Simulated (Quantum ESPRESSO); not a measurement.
Here is a Quantum ESPRESSO 7.5 calculation.

The input pw.in:

```
&CONTROL
  calculation = 'scf'
  prefix = 'pwscf'
  outdir = './tmp'
  pseudo_dir = './pseudo'
  tprnfor = .true.
  tstress = .true.
  disk_io = 'low'
/
&SYSTEM
  ibrav = 0
  celldm(1) = 8
  nat = 9
  ntyp = 2
  ecutwfc = 55
  ecutrho = 440
  nbnd = 33
  occupations = 'smearing'
  smearing = 'fd'
  degauss = 0.00367493
/
&ELECTRONS
  conv_thr = 1.8d-09
  electron_maxstep = 120
  mixing_beta = 0.5
/
ATOMIC_SPECIES
Si    28.0850 Si.pbe-n-rrkjus_psl.1.0.0.UPF
O     15.9990 O.pbe-n-kjpaw_psl.0.1.UPF
CELL_PARAMETERS alat
  1.1609924982203   0.0000000000000   0.0000000000000
 -0.5804962491219   1.0054489970705   0.0000000000000
  0.0000000000000   0.0000000000000   1.2829589568710
ATOMIC_POSITIONS crystal
Si     0.4689114100    0.0000000000    0.3333333333
Si     0.0000000000    0.4689114100    0.6666666667
Si     0.5310885900    0.5310885900    0.0000000000
O      0.8558288200    0.5866057100    0.8817756867
O      0.7307768900    0.1441711800    0.5484423533
O      0.4133942900    0.2692231100    0.2151090200
O      0.1441711800    0.7307768900    0.4515576467
O      0.5866057100    0.8558288200    0.1182243133
O      0.2692231100    0.4133942900    0.7848909800
K_POINTS automatic
6 6 5 0 0 0
```

The input pp_density.in:

```
&INPUTPP
  prefix = 'pwscf'
  outdir = './tmp'
  filplot = 'density.dat'
  plot_num = 0
/
&PLOT
  nfile = 1
  filepp(1) = 'density.dat'
  iflag = 3
  output_format = 6
  fileout = 'density.cube'
/
```

pp_potential.in

```
&INPUTPP
  prefix = 'pwscf'
  outdir = './tmp'
  filplot = 'potential.dat'
  plot_num = 11
/
&PLOT
  nfile = 1
  filepp(1) = 'potential.dat'
  iflag = 3
  output_format = 6
  fileout = 'potential.cube'
/
```

Potentials or basis: SSSP 1.3 efficiency PBE.

The run is started by

```bash
$ OMP_NUM_THREADS=1 pw.x -in pw.in > pw.out
$ OMP_NUM_THREADS=1 pp.x -in pp_density.in > pp_density.out
$ OMP_NUM_THREADS=1 pp.x -in pp_potential.in > pp_potential.out
```

Predict the pressure.

6.0 GPa.

Estimate the band gap on the k mesh.

5.95 eV, indirect (least direct gap 6.26 eV).

Forces in eV/Å, atoms in the order of the input:
```
Si   0.017  0.000  0.000
Si  -0.008  0.014  0.000
Si  -0.008 -0.014  0.000
O    0.119  0.247  0.152
O    0.155 -0.227  0.152
O   -0.274 -0.021  0.152
O   -0.274  0.021 -0.152
O    0.155  0.227 -0.152
O    0.119 -0.247 -0.152
```

Caveat: an odd mesh through Γ misses points on the zone boundary, where band edges often lie.

Cost: the PBE single point behind this (9 atoms in its input) took 2.4 min (wall time) on one thread of Arm Neoverse V1. The host was shared, so the time is rough.
